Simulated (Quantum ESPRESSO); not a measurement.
# Ge2Mo under changes of volume

One of the cells (15.041 Å³/atom); the others are scaled copies at fixed shape and fractional positions:

```
CELL_PARAMETERS angstrom
-1.66010 1.66010 4.09319
1.66010 -1.66010 4.09319
1.66010 1.66010 -4.09319
ATOMIC_POSITIONS crystal
Mo 0.00000 0.00000 0.00000
Ge 0.33833 0.33833 0.00000
Ge 0.66167 0.66167 0.00000
```

The cell comes from a database or a generator and needn't be the stable form of this composition.

- Program: Quantum ESPRESSO 7.5
- Functional: LDA
- Potentials or basis: GBRV 1.5 LDA
- Cutoff: 612 eV
- Density cutoff: 4898 eV
- k mesh: 11 × 11 × 11
- Occupations: fermi-dirac, width 0.05 eV
- Spin: no spin polarisation

```csv
volume (Å³/atom),energy over the lowest point (meV/atom),pressure (GPa)
14.138,6.87,5.6
14.439,0.00,1.2
14.740,0.90,-2.7
15.041,8.74,-6.2
15.341,22.71,-9.2
15.642,?,?
15.943,66.39,-14.4
```

What does the run at 15.642 Å³/atom give?

Energy over the lowest point 42.13 meV/atom; pressure -12.0 GPa.

Worked out: A Birch-Murnaghan fit of order 3 (a polynomial in V^(-2/3)) to the other rows has its minimum at 14.55 Å³/atom with B0 = V·E''(V) = 192 GPa and B' = 4.8 at fixed shape and positions, which overstates the stiffness. It gives 42.13 meV/atom at 15.642 Å³/atom, against the run's 42.13, and -dE/dV = -11.7 GPa, against -12.0.

Energies are extrapolated to zero smearing.

Run times: 7 timed runs behind this (LDA single point; inputs of 3 atoms) took 77 to 82 s of wall time each (median 78 s), on 2 MPI ranks of Arm Neoverse V1. Launch command: `OMP_NUM_THREADS=1 mpirun -n 2 pw.x -nk 2 -in pw.in > pw.out`. The hosts were shared with other jobs, which can slow a run.
